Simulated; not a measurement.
# TaS2: equation of state

How stiff is TaS2, and at what volume does the pressure vanish? The cell is scaled evenly, atoms carried along, and solved with LAPW, PAW and all-electron datasets made for the crystal.

Method: DFT LDA, scalar-relativistic.

### 1 The system as given

It takes space group R3m (No. 160, trigonal). Conventional cell: a = 3.338 Å, b = 3.338 Å, c = 18.985 Å, α = 90.00°, β = 90.00°, γ = 120.00°. Ta (site symmetry 3m) is surrounded by 6 S at 2.47 Å. S (site symmetry 3m) has 3 Ta at 2.47 Å as nearest neighbours.

Structure file:

```xyz
3
Lattice="1.6688 0.9635 6.3284 -1.6688 0.9635 6.3284 0.0000 -1.9270 6.3284" Properties=species:S:1:pos:R:3 pbc="T T T"
Ta    0.0000    0.0000    3.1658
S     0.0000    0.0000   11.0457
S     0.0000    0.0000    7.9443
```

Atoms are numbered in the order of the input: Ta1, S2, S3.

### 2 Volume × 0.96, LAPW

The input, input.yaml:

```yaml
crystal:
  lattice:
    - [1.6462587238, 0.9504679173, 6.2428839959]
    - [-1.6462587238, 0.9504679173, 6.2428839959]
    - [0.0, -1.9009358346, 6.2428839959]
  atoms:
    - { symbol: Ta, position: [0.16674899, 0.16674899, 0.16674899] }
    - { symbol: S, position: [0.58180508, 0.58180508, 0.58180508] }
    - { symbol: S, position: [0.41844593, 0.41844593, 0.41844593] }
kpoints:
  mp_grid: { grid: [13, 13, 13] }
  band_path:
    path:
      - [0.0, 0.0, 0.0]
      - [-0.5, -0.5, -0.5]
      - [-0.5, -0.1821196784, -0.8178803216]
      - [-0.1821196784, 0.1821196784, -0.5]
      - [0.0, 0.0, -0.5]
      - [0.0, 0.0, 0.0]
      - [0.0, 0.3410598392, -0.3410598392]
      - [-0.3410598392, 0.0, -0.6589401608]
      - [-0.5, 0.0, -0.5]
    npoints: 5
scf:
  occupations: { method: fermi_dirac, width: 0.03 }
hamiltonian:
  xc: lda
  pseudopotentials: { kind: all_electron, lapw: { basis_error: 0.001 } }
output:
  forces: true
  stress: true
  eigenvalues: true
```

Run with:

```
> dft run input.yaml --threads 1 --pin off --max-ram 6144MiB --backend cpu --events-out ev --progress --plain --runs-dir out
```

What it wrote, cut to the lines that bear on the results:

```text
LAPW: plane waves up to 8.554 Å⁻¹, error target 1.0e-3 eV per atom; small_component_spin mean_spin; S in spheres of 1.043 Å, 14 of its electrons in bands, Dirac shells []; Ta in spheres of 1.397 Å, 43 of its electrons in bands, Dirac shells []
[...]
Pseudopotentials: kind: all_electron
Pseudopotential: Ta, LAPW, valence charge 43, Koelling and Harmon's equation, gaussian nucleus
Pseudopotential: S, LAPW, valence charge 14, Koelling and Harmon's equation, gaussian nucleus
Functional definition: SPW92
[...]
Crystal: 3 atoms, lattice volume = 58.610 Å³
Basis set: ecut = 278.77913030962765 eV, 611 PW (Γ), FFT grids on a1−a3, a2−a3, a3, exchange–correlation at level 2
Bands: 43, of which v1, the nominal top of the filled ones, is band 36 counted from 1 (35 counted from 0)
Symmetry: 6 space group operations
Space group: R3m (ITA 160), of the structure as read, at distance tolerance 3.9e-5 Å
k-points: 231 of 2197 (time reversal used)
[...]
SCF iter   1: F=—  HF=-445984.019439 eV  |F-HF|=—  |Δ(HF+E_count)|=         —  Δρ=4.21e-2  dr2=1.30e0  ethr=1.83e-3  ⟨swp⟩=2.0  Hψ=64290  notcnv=0
[...]
the basis was enlarged: its passes take 231.5 KiB over the memory plan, 1 of 1 planned eigensolver slots
[...]
SCF iter   9: F=-445983.437470 eV  HF=-445983.437470 eV  |F-HF|=1.16e-8  |Δ(HF+E_count)|=   3.06e-8  Δρ=5.68e-6  dr2=1.49e-8  ethr=1.53e-10  ⟨swp⟩=2.7  Hψ=28298  notcnv=0
[...]
NSCF: frozen V_eff on 41 k-points
SCF converged after 9 iterations
Free energy (F): -445983.437470 eV
[...]
E sigma→0 (E₀):  -445983.433867 eV
Entropy (-TS):   -0.007206 eV (-2.402 meV/atom)
Fermi energy:    11.560699 eV
[...]
--- Forces (eV/Å), atoms counted from 1 ---
  atom   1  Ta     0.00000000    -0.00000000    -0.01028848
  atom   2  S      0.00000000     0.00000000     0.35242674
  atom   3  S     -0.00000000     0.00000000    -0.34213775
[...]
--- Stress (GPa, compression-positive) ---
       -0.959913       0.000000       0.000000
        0.000000      -0.959913       0.000000
        0.000000       0.000000       1.166344
  P = ⅓ Tr σ = -0.2512 GPa (-2.512 kbar)
--- Band table (eV; the first three rows and the last of 231) ---
[...]
```

Wall time 5 min (1 thread of Arm Neoverse V1, shared host); peak memory 1.1 GiB.

In short: pressure -0.25 GPa; no gap; largest force 0.352 eV/Å.

### 3 Volume × 0.96, PAW

The input, input.yaml:

```yaml
crystal:
  lattice:
    - [1.6462587238, 0.9504679173, 6.2428839959]
    - [-1.6462587238, 0.9504679173, 6.2428839959]
    - [0.0, -1.9009358346, 6.2428839959]
  atoms:
    - { symbol: Ta, position: [0.16674899, 0.16674899, 0.16674899] }
    - { symbol: S, position: [0.58180508, 0.58180508, 0.58180508] }
    - { symbol: S, position: [0.41844593, 0.41844593, 0.41844593] }
kpoints:
  mp_grid: { grid: [13, 13, 13] }
scf:
  occupations: { method: fermi_dirac, width: 0.03 }
hamiltonian:
  xc: lda
  pseudopotentials: { kind: paw }
output:
  forces: true
  stress: true
  eigenvalues: true
  efg: { contact_densities: true }
```

Run with:

```
> dft run input.yaml --threads 1 --pin off --max-ram 6144MiB --backend cpu --events-out ev --progress --plain --runs-dir out
```

What it wrote, cut to the lines that bear on the results:

```text
[...]
Ta: output.efg is read without spin–orbit coupling, which moves field gradients at and beside such atoms by some per cent and up to a factor of two; PAW files take it under magnetization.noncollinear and magnetization.spin_orbit
[...]
Pseudopotentials: kind: paw
Pseudopotential: Ta, paw, valence charge 13, recommended cutoff 420 eV (normal)
Pseudopotential: S, paw, valence charge 6, recommended cutoff 420 eV (normal)
[... 1 set-up line as earlier in the session ...]
[...]
Crystal: 3 atoms, lattice volume = 58.610 Å³
Basis set: ecut = 420 eV, 1173 PW (Γ), FFT grids on a1−a3, a2−a3, a3
Bands: 17, of which v1, the nominal top of the filled ones, is band 13 counted from 1 (12 counted from 0)
[... 2 set-up lines as earlier in the session ...]
k-points: 231 of 2197 (time reversal used)
[...]
--- Stress (GPa, compression-positive) ---
       -0.955302       0.000000       0.000000
        0.000000      -0.955302       0.000000
        0.000000      -0.000000       1.197578
  P = ⅓ Tr σ = -0.2377 GPa (-2.377 kbar)
--- PAW observables at the nuclei: V_zz in 10²¹ V/m², potentials from the cell's mean, atoms counted from 1 ---
  atom   1  Ta V_zz =   -18.051293   η = 0.0000   by run symmetry: allowed
            electrostatic potential = -14488.178980 V   contact ρ = 8123665.046929 e/Å³
  atom   2  S  V_zz =    -4.230015   η = 0.0000   by run symmetry: allowed
            electrostatic potential = -1637.430531 V   contact ρ = 19605.707710 e/Å³
  atom   3  S  V_zz =    -4.291666   η = 0.0000   by run symmetry: allowed
            electrostatic potential = -1637.425499 V   contact ρ = 19605.700569 e/Å³
--- Band table (eV; the first three rows and the last of 231) ---
  k-point 0: bands = ["-58.6291", "-25.1978", "-25.0505", "-25.0505", "-5.1474", "-3.1647", "2.9390", "6.5699", "6.5699", "7.7725", "7.7725", "8.7359", "9.7948", "12.4462", "12.4462", "12.7446", "12.7446"]
[...]
```

Wall time 25 s (1 thread of Arm Neoverse V1, shared host); peak memory 0.55 GiB.

Result: pressure -0.24 GPa; no gap; largest force 0.357 eV/Å; Vzz Ta1 -18.05 (η = 0.00), S2 -4.23 (η = 0.00), S3 -4.29 (η = 0.00) (10²¹ V/m²).

### 4 Volume × 0.96, crystal datasets

Changes to input.yaml since step 3:

```diff
@@ -15,3 +15,3 @@
   xc: lda
-  pseudopotentials: { kind: paw }
+  pseudopotentials: { kind: all_electron, datasets: crystal }
 output:
```

Run with:

```
> dft run input.yaml --threads 1 --pin off --max-ram 6144MiB --backend cpu --events-out ev --progress --plain --runs-dir out
```

What it wrote, cut to the lines that bear on the results:

```text
[...]
band count auto-derived: 26 (N_el = 39.0; filled up to band 20; 24 by the electrons, moments and atoms)
Ta: output.efg is read without spin–orbit coupling, which moves field gradients at and beside such atoms by some per cent and up to a factor of two; PAW files take it under magnetization.noncollinear and magnetization.spin_orbit
[...]
[... 1 set-up line as earlier in the session ...]
Pseudopotential: Ta, paw, valence charge 27, recommended cutoff 400 eV (normal), Koelling and Harmon's equation, gaussian nucleus
Pseudopotential: S, paw, valence charge 6, recommended cutoff 400 eV (normal), Koelling and Harmon's equation, gaussian nucleus
[... 1 set-up line as earlier in the session ...]
[...]
Crystal: 3 atoms, lattice volume = 58.610 Å³
Basis set: ecut = 400 eV, 1071 PW (Γ), FFT grids on a1−a3, a2−a3, a3
Bands: 26, of which v1, the nominal top of the filled ones, is band 20 counted from 1 (19 counted from 0)
[...]
  atom   2  S      0.00000000     0.00000000     0.35256645
  atom   3  S     -0.00000000    -0.00000000    -0.34239905
[...]
--- Stress (GPa, compression-positive) ---
       -0.964527       0.000000       0.000000
        0.000000      -0.964527      -0.000000
        0.000000      -0.000000       1.163006
  P = ⅓ Tr σ = -0.2553 GPa (-2.553 kbar)
--- PAW observables at the nuclei: V_zz in 10²¹ V/m², potentials from the cell's mean, atoms counted from 1 ---
  atom   1  Ta V_zz =   -17.514672   η = 0.0000   by run symmetry: allowed
            electrostatic potential = -14482.165178 V   contact ρ = 8119533.340875 e/Å³
  atom   2  S  V_zz =    -4.234183   η = 0.0000   by run symmetry: allowed
            electrostatic potential = -1634.134984 V   contact ρ = 19623.479396 e/Å³
  atom   3  S  V_zz =    -4.293814   η = 0.0000   by run symmetry: allowed
            electrostatic potential = -1634.130065 V   contact ρ = 19623.472178 e/Å³
--- Band table (eV; the first three rows and the last of 231) ---
[... band rows left out ...]
[...]
```

Wall time 2.7 min (1 thread of Arm Neoverse V1, shared host); peak memory 2 GiB.

This run gives: pressure -0.26 GPa; no gap; largest force 0.353 eV/Å; Vzz Ta1 -17.51 (η = 0.00), S2 -4.23 (η = 0.00), S3 -4.29 (η = 0.00) (10²¹ V/m²).

### 5 Volume × 0.99, LAPW

The input, input.yaml:

```yaml
crystal:
  lattice:
    - [1.6632316597, 0.9602672464, 6.3072481621]
    - [-1.6632316597, 0.9602672464, 6.3072481621]
    - [0.0, -1.9205344929, 6.3072481621]
  atoms:
    - { symbol: Ta, position: [0.16674899, 0.16674899, 0.16674899] }
    - { symbol: S, position: [0.58180508, 0.58180508, 0.58180508] }
    - { symbol: S, position: [0.41844593, 0.41844593, 0.41844593] }
kpoints:
  mp_grid: { grid: [13, 13, 13] }
  band_path:
    path:
      - [0.0, 0.0, 0.0]
      - [-0.5, -0.5, -0.5]
      - [-0.5, -0.1821196784, -0.8178803216]
      - [-0.1821196784, 0.1821196784, -0.5]
      - [0.0, 0.0, -0.5]
      - [0.0, 0.0, 0.0]
      - [0.0, 0.3410598392, -0.3410598392]
      - [-0.3410598392, 0.0, -0.6589401608]
      - [-0.5, 0.0, -0.5]
    npoints: 5
scf:
  occupations: { method: fermi_dirac, width: 0.03 }
hamiltonian:
  xc: lda
  pseudopotentials: { kind: all_electron, lapw: { basis_error: 0.001 } }
output:
  forces: true
  stress: true
  eigenvalues: true
```

Run with:

```
> dft run input.yaml --threads 1 --pin off --max-ram 6144MiB --backend cpu --events-out ev --progress --plain --runs-dir out
```

What it wrote, cut to the lines that bear on the results:

```text
LAPW: plane waves up to 8.441 Å⁻¹, error target 1.0e-3 eV per atom; small_component_spin mean_spin; S in spheres of 1.054 Å, 14 of its electrons in bands, Dirac shells []; Ta in spheres of 1.411 Å, 43 of its electrons in bands, Dirac shells []
[...]
[... 4 set-up lines as earlier in the session ...]
[...]
Crystal: 3 atoms, lattice volume = 60.442 Å³
Basis set: ecut = 271.48207053631046 eV, 611 PW (Γ), FFT grids on a1−a3, a2−a3, a3, exchange–correlation at level 2
Bands: 43, of which v1, the nominal top of the filled ones, is band 36 counted from 1 (35 counted from 0)
[... 2 set-up lines as earlier in the session ...]
[...]
the basis was enlarged: its passes take 7.9 MiB over the memory plan, 1 of 1 planned eigensolver slots
[...]
SCF iter   8: F=-445983.411373 eV  HF=-445983.411373 eV  |F-HF|=6.50e-8  |Δ(HF+E_count)|=   5.78e-7  Δρ=1.28e-5  dr2=8.13e-8  ethr=3.64e-9  ⟨swp⟩=2.5  Hψ=28245  notcnv=0
[...]
NSCF: frozen V_eff on 41 k-points
SCF converged after 8 iterations
Free energy (F): -445983.411373 eV
[...]
E sigma→0 (E₀):  -445983.407671 eV
Entropy (-TS):   -0.007405 eV (-2.468 meV/atom)
Fermi energy:    11.070951 eV
[...]
--- Forces (eV/Å), atoms counted from 1 ---
  atom   1  Ta    -0.00000000     0.00000000    -0.00643386
  atom   2  S      0.00000000     0.00000000    -0.13465688
  atom   3  S      0.00000000    -0.00000000     0.14107542
[...]
--- Stress (GPa, compression-positive) ---
       -4.856175      -0.000000      -0.000000
       -0.000000      -4.856175      -0.000000
       -0.000000      -0.000000      -2.882692
  P = ⅓ Tr σ = -4.1983 GPa (-41.983 kbar)
--- Band table (eV; the first three rows and the last of 231) ---
[...]
```

Wall time 4.7 min (1 thread of Arm Neoverse V1, shared host); peak memory 1 GiB.

This run gives: pressure -4.20 GPa; no gap; largest force 0.141 eV/Å.

### 6 Volume × 0.99, PAW

The input, input.yaml:

```yaml
crystal:
  lattice:
    - [1.6632316597, 0.9602672464, 6.3072481621]
    - [-1.6632316597, 0.9602672464, 6.3072481621]
    - [0.0, -1.9205344929, 6.3072481621]
  atoms:
    - { symbol: Ta, position: [0.16674899, 0.16674899, 0.16674899] }
    - { symbol: S, position: [0.58180508, 0.58180508, 0.58180508] }
    - { symbol: S, position: [0.41844593, 0.41844593, 0.41844593] }
kpoints:
  mp_grid: { grid: [13, 13, 13] }
scf:
  occupations: { method: fermi_dirac, width: 0.03 }
hamiltonian:
  xc: lda
  pseudopotentials: { kind: paw }
output:
  forces: true
  stress: true
  eigenvalues: true
  efg: { contact_densities: true }
```

Run with:

```
> dft run input.yaml --threads 1 --pin off --max-ram 6144MiB --backend cpu --events-out ev --progress --plain --runs-dir out
```

What it wrote, cut to the lines that bear on the results:

```text
[...]
Ta: output.efg is read without spin–orbit coupling, which moves field gradients at and beside such atoms by some per cent and up to a factor of two; PAW files take it under magnetization.noncollinear and magnetization.spin_orbit
[...]
[... 4 set-up lines as earlier in the session ...]
[...]
Crystal: 3 atoms, lattice volume = 60.442 Å³
Basis set: ecut = 420 eV, 1209 PW (Γ), FFT grids on a1−a3, a2−a3, a3
Bands: 17, of which v1, the nominal top of the filled ones, is band 13 counted from 1 (12 counted from 0)
[... 2 set-up lines as earlier in the session ...]
k-points: 231 of 2197 (time reversal used)
[...]
--- Stress (GPa, compression-positive) ---
       -4.882083       0.000000       0.000000
        0.000000      -4.882083      -0.000000
        0.000000      -0.000000      -2.882834
  P = ⅓ Tr σ = -4.2157 GPa (-42.157 kbar)
--- PAW observables at the nuclei: V_zz in 10²¹ V/m², potentials from the cell's mean, atoms counted from 1 ---
  atom   1  Ta V_zz =   -17.295346   η = 0.0000   by run symmetry: allowed
            electrostatic potential = -14487.468793 V   contact ρ = 8123661.349016 e/Å³
  atom   2  S  V_zz =    -4.156328   η = 0.0000   by run symmetry: allowed
            electrostatic potential = -1636.876337 V   contact ρ = 19605.983253 e/Å³
  atom   3  S  V_zz =    -4.208973   η = 0.0000   by run symmetry: allowed
            electrostatic potential = -1636.871744 V   contact ρ = 19605.973825 e/Å³
--- Band table (eV; the first three rows and the last of 231) ---
  k-point 0: bands = ["-59.1709", "-25.7007", "-25.5796", "-25.5796", "-5.4018", "-3.5352", "2.6703", "6.2117", "6.2117", "7.3609", "7.3609", "8.2770", "9.3808", "11.9267", "11.9267", "12.1773", "12.1773"]
[...]
```

Wall time 24 s (1 thread of Arm Neoverse V1, shared host); peak memory 0.55 GiB.

Result: pressure -4.22 GPa; no gap; largest force 0.140 eV/Å; Vzz Ta1 -17.30 (η = 0.00), S2 -4.16 (η = 0.00), S3 -4.21 (η = 0.00) (10²¹ V/m²).

### 7 Volume × 0.99, crystal datasets

Changes to input.yaml since step 6:

```diff
@@ -15,3 +15,3 @@
   xc: lda
-  pseudopotentials: { kind: paw }
+  pseudopotentials: { kind: all_electron, datasets: crystal }
 output:
```

Run with:

```
> dft run input.yaml --threads 1 --pin off --max-ram 6144MiB --backend cpu --events-out ev --progress --plain --runs-dir out
```

What it wrote, cut to the lines that bear on the results:

```text
[...]
band count auto-derived: 26 (N_el = 39.0; filled up to band 20; 24 by the electrons, moments and atoms)
Ta: output.efg is read without spin–orbit coupling, which moves field gradients at and beside such atoms by some per cent and up to a factor of two; PAW files take it under magnetization.noncollinear and magnetization.spin_orbit
[...]
[... 4 set-up lines as earlier in the session ...]
[...]
Crystal: 3 atoms, lattice volume = 60.442 Å³
Basis set: ecut = 400 eV, 1113 PW (Γ), FFT grids on a1−a3, a2−a3, a3
Bands: 26, of which v1, the nominal top of the filled ones, is band 20 counted from 1 (19 counted from 0)
[...]
  atom   2  S     -0.00000000     0.00000000    -0.13438571
  atom   3  S      0.00000000    -0.00000000     0.14107107
[...]
--- Stress (GPa, compression-positive) ---
       -4.861306       0.000000      -0.000000
        0.000000      -4.861306      -0.000000
        0.000000      -0.000000      -2.886033
  P = ⅓ Tr σ = -4.2029 GPa (-42.029 kbar)
--- PAW observables at the nuclei: V_zz in 10²¹ V/m², potentials from the cell's mean, atoms counted from 1 ---
  atom   1  Ta V_zz =   -16.792150   η = 0.0000   by run symmetry: allowed
            electrostatic potential = -14481.521805 V   contact ρ = 8119529.934046 e/Å³
  atom   2  S  V_zz =    -4.156226   η = 0.0000   by run symmetry: allowed
            electrostatic potential = -1633.600775 V   contact ρ = 19623.755216 e/Å³
  atom   3  S  V_zz =    -4.210050   η = 0.0000   by run symmetry: allowed
            electrostatic potential = -1633.596107 V   contact ρ = 19623.745608 e/Å³
--- Band table (eV; the first three rows and the last of 231) ---
[... band rows left out ...]
[...]
```

Wall time 2.6 min (1 thread of Arm Neoverse V1, shared host); peak memory 2 GiB.

This run gives: pressure -4.20 GPa; no gap; largest force 0.141 eV/Å; Vzz Ta1 -16.79 (η = 0.00), S2 -4.16 (η = 0.00), S3 -4.21 (η = 0.00) (10²¹ V/m²).

### 8 Volume × 1.02, LAPW

The input, input.yaml:

```yaml
crystal:
  lattice:
    - [1.6798650797, 0.969870556, 6.3703248281]
    - [-1.6798650797, 0.969870556, 6.3703248281]
    - [0.0, -1.939741112, 6.3703248281]
  atoms:
    - { symbol: Ta, position: [0.16674899, 0.16674899, 0.16674899] }
    - { symbol: S, position: [0.58180508, 0.58180508, 0.58180508] }
    - { symbol: S, position: [0.41844593, 0.41844593, 0.41844593] }
kpoints:
  mp_grid: { grid: [13, 13, 13] }
  band_path:
    path:
      - [0.0, 0.0, 0.0]
      - [-0.5, -0.5, -0.5]
      - [-0.5, -0.1821196784, -0.8178803216]
      - [-0.1821196784, 0.1821196784, -0.5]
      - [0.0, 0.0, -0.5]
      - [0.0, 0.0, 0.0]
      - [0.0, 0.3410598392, -0.3410598392]
      - [-0.3410598392, 0.0, -0.6589401608]
      - [-0.5, 0.0, -0.5]
    npoints: 5
scf:
  occupations: { method: fermi_dirac, width: 0.03 }
hamiltonian:
  xc: lda
  pseudopotentials: { kind: all_electron, lapw: { basis_error: 0.001 } }
output:
  forces: true
  stress: true
  eigenvalues: true
```

Run with:

```
> dft run input.yaml --threads 1 --pin off --max-ram 6144MiB --backend cpu --events-out ev --progress --plain --runs-dir out
```

What it wrote, cut to the lines that bear on the results:

```text
LAPW: plane waves up to 8.334 Å⁻¹, error target 1.0e-3 eV per atom; small_component_spin mean_spin; S in spheres of 1.065 Å, 14 of its electrons in bands, Dirac shells []; Ta in spheres of 1.424 Å, 37 of its electrons in bands, Dirac shells []
[...]
[... 1 set-up line as earlier in the session ...]
Pseudopotential: Ta, LAPW, valence charge 37, Koelling and Harmon's equation, gaussian nucleus
[... 2 set-up lines as earlier in the session ...]
[...]
Crystal: 3 atoms, lattice volume = 62.273 Å³
Basis set: ecut = 264.6362148156163 eV, 611 PW (Γ), FFT grids on a1−a3, a2−a3, a3, exchange–correlation at level 2
Bands: 39, of which v1, the nominal top of the filled ones, is band 33 counted from 1 (32 counted from 0)
[... 1 set-up line as earlier in the session ...]
Space group: R3m (ITA 160), of the structure as read, at distance tolerance 4.0e-5 Å
[...]
the basis was enlarged: its passes take 297.5 KiB over the memory plan, 1 of 1 planned eigensolver slots
[...]
SCF iter   9: F=-445983.343628 eV  HF=-445983.343628 eV  |F-HF|=1.24e-8  |Δ(HF+E_count)|=   3.77e-8  Δρ=5.25e-6  dr2=1.42e-8  ethr=1.39e-10  ⟨swp⟩=3.0  Hψ=26162  notcnv=0
[...]
NSCF: frozen V_eff on 41 k-points
SCF converged after 9 iterations
Free energy (F): -445983.343628 eV
[...]
E sigma→0 (E₀):  -445983.339818 eV
Entropy (-TS):   -0.007620 eV (-2.540 meV/atom)
Fermi energy:    10.608282 eV
[...]
--- Forces (eV/Å), atoms counted from 1 ---
  atom   1  Ta    -0.00000000    -0.00000000    -0.00419732
  atom   2  S     -0.00000000     0.00000000    -0.56864888
  atom   3  S      0.00000000     0.00000000     0.57284600
[...]
--- Stress (GPa, compression-positive) ---
       -8.161693      -0.000000      -0.000000
       -0.000000      -8.161693      -0.000000
       -0.000000      -0.000000      -6.338016
  P = ⅓ Tr σ = -7.5538 GPa (-75.538 kbar)
--- Band table (eV; the first three rows and the last of 231) ---
[...]
```

Run time: 4.5 min. Hardware: 1 thread of Arm Neoverse V1, shared host; peak memory 0.98 GiB.

In short: pressure -7.55 GPa; no gap; largest force 0.573 eV/Å.

[end of part 1 of 2]
